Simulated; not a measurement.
# SnSb (Fm-3m): lattice vibrations

```yaml
crystal:
  lattice:
    - [0.00000, 3.04571, 3.04571]
    - [3.04571, 0.00000, 3.04571]
    - [3.04571, 3.04571, 0.00000]
  atoms:
    - { symbol: Sn, position: [0.00000, 0.00000, 0.00000] }
    - { symbol: Sb, position: [0.50000, 0.50000, 0.50000] }
```

Conventional cell: a = 6.091 Å, b = 6.091 Å, c = 6.091 Å, α = 90.00°, β = 90.00°, γ = 90.00°. Sn (atom 1) is surrounded by 6 Sb at 3.05 Å. Sb (atom 2) is surrounded by 6 Sn at 3.05 Å.

Level of theory, where no other is named: PBEsol, all-electron LAPW, scalar-relativistic. k mesh 10×10×10, Fermi-Dirac smearing of 0.100 eV, basis error target 0.5 meV/atom. The cell was relaxed by PAW under this functional.

Atoms are displaced by 0.01 Å in the smallest supercells that hold the wave vectors of a 2×2×2 mesh. Negative values stand for unstable modes.

Question: What are the phonon energies at the solved wave vectors, in cm⁻¹?

Answer: 

```json
{"q": "0.000 0.000 0.000", "point": "Gamma", "modes (cm⁻¹)": "87.1 (×3)"}
{"q": "0.500 0.000 0.000", "point": "L", "modes (cm⁻¹)": "101.1 (×2), 101.4 (×2), 113.0, 125.3"}
{"q": "0.500 0.500 0.000", "point": "X", "modes (cm⁻¹)": "22.1 (×2), 36.6, 92.8 (×2), 125.7"}
```

Question: Is the structure dynamically stable at these wave vectors?

Answer: Yes, no mode is unstable there, though one zone-boundary mode is very soft; wave vectors off this mesh aren't tested.

Question: How do the optical zone-centre modes decompose, and which are active?

Answer: Point group m-3m: Γ_opt = T1u.

```tsv
label	cm⁻¹	activity	mostly
T1u	87.1	IR	Sn (51 %)
```

In a metal the activity is that of symmetry alone; free carriers screen the infrared modes.

Question: How well do frozen-core PAW files reproduce these all-electron values?

Answer: With a cutoff of 420 eV and displacements of 0.0025 Å, the r.m.s. difference over the modes is 0.0 cm⁻¹; the largest difference is 87.1 (PAW) against 87.1 cm⁻¹ (LAPW).

Question: The cell is scaled evenly to 55.659 and 57.354 Å³ (from 56.506), with free atoms relaxed and the shape held. What are the mode Grüneisen parameters γ = −d ln ω/d ln V?

Answer: For the highest mode, 131.6 cm⁻¹ in the small cell and 119.9 in the large one give γ ≈ 3.10. From the change of the dynamical matrix on each mode:

```tsv
point	cm⁻¹	γ
Gamma	87.1	3.91
L	101.1	1.96
L	101.4	1.92
L	113.0	1.95
L	125.3	1.69
X	22.1	-2.05
X	36.6	-0.80
X	92.8	4.48
X	125.7	3.09
```

Weighted by the modes' heat capacities at 300 K, the mean on this mesh is 1.74; it moves with the q mesh, and a coarse one overweights the zone boundary. Rows under −0.05 (2 here) are modes that soften under compression and pull towards negative thermal expansion.

Caveats: responses of metals move with mesh and smearing; a very soft zone-boundary mode, near an instability or sensitive to the mesh; the frozen-core PAW files of the compared runs were fitted under PBE, their cores solved anew for this functional.

Run times: of two of the runs behind this (PBEsol phonon), the shorter needed 1.8 min of wall time and the longer 9.7 min, on one thread of Intel Xeon 6975P-C (Granite Rapids). Launch command: `dft run input.yaml --threads 1 --pin off --max-ram 3072MiB --backend cpu --events-out ev --progress --plain --runs-dir out`. The hosts were shared, so the times are rough. The program was a development build.
